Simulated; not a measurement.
Runs of the program on GdSi2Ru2. Symmetry: I4/mmm, No. 139, tetragonal system. Conventional cell: a = 4.176 Å, b = 4.176 Å, c = 9.607 Å, α = 90.00°, β = 90.00°, γ = 90.00°. Gd (site symmetry 4/mmm) is surrounded by 8 Ru at 3.18 Å and 10 Si at 3.22 to 3.52 Å. Around Ru (site symmetry -4m2) lie 4 Si at 2.37 Å. Si (site symmetry 4mm) has 4 Ru at 2.37 Å and 1 Si at 2.57 Å as nearest neighbours. The cell is a database's computed one.

| task | level | spin | cell | k mesh | gap on the mesh (eV) | pressure (GPa) | moment (μB) | relaxed volume (Å³/atom) | largest force (eV/Å) |
| --- | --- | --- | --- | --- | --- | --- | --- | --- | --- |
| projected density of states | LDA | collinear, ferromagnetic start | as given | 9 × 9 × 9 | none | -6.7 | (b) | - | 0.14 |
| relaxation of cell and atoms | PBEsol+D4 | collinear, ferromagnetic start | relaxed | 9 × 9 × 9 | none | 0.0 | 7.09 | 16.16 | - |
| relaxation of cell and atoms | PBEsol+D3(BJ)-ATM | collinear, ferromagnetic start | relaxed | 9 × 9 × 9 | none | 0.0 | 7.09 | 16.01 | - |
| single point | PBEsol | off | as given | 9 × 9 × 9 | none | (c) | - | - | 0.08 |
| relaxation of cell and atoms | PBEsol+D3(BJ) | collinear, ferromagnetic start | relaxed | 9 × 9 × 9 | none | 0.0 | 7.09 | 15.91 | - |
| single point | PBEsol | non-collinear, random start | as given | 7 × 7 × 7 | none | -3.1 | 7.08 | - | (a) |
| projected density of states | PBEsol | collinear, ferromagnetic start | as given | 9 × 9 × 9 | none | -3.1 | 7.09 | - | 0.03 |
| single point | PBEsol | collinear, random start | as given | 9 × 9 × 9 | none | -3.1 | 7.09 | - | 0.03 |

Alike in all rows: potentials or basis built-in PAW; cutoff (eV) 420; smearing fermi-dirac 0.05 eV.

Question: Fill in the values left out.

Answer: (a) 0.04; (b) 7.07; (c) -3.7.

Caveats: without U or exact exchange the f levels are misplaced, which can close gaps and shift moments and volumes; the PAW data sets come from PBE, with cores solved anew for the run's functional, which leaves a small shift of forces and pressure; spin-orbit coupling is left out, which moves the levels of the heavy elements (some runs); the plane-wave basis is chosen anew once the cell has moved, so the energies of steps on either side of that aren't comparable (some runs); pairwise dispersion overbinds metals, which lowers pressure and volume (some runs).

A k mesh can miss the band edges, and the runs leave out spin-orbit coupling on Gd, Ru.

A gap of «none» marks a metal or a gap under the smearing width.

Time and hardware: 7 of the runs behind this (inputs of 5 atoms) took 39 s to 4.3 min of wall time each (median 3.5 min), on one thread of Intel Xeon at 2.3 GHz. For example: PBEsol single point (2 runs), 39 to 82 s each; PBEsol+D4 cell relaxation, 3.5 min; PBEsol+D3(BJ) cell relaxation, 4.3 min. Launch command: `dft run input.yaml --threads 1 --pin off --max-ram 3584MiB --backend cpu --events-out ev --progress --plain --runs-dir out`. Each time covers all that its run computed. The hosts were shared, and the program was a development build.
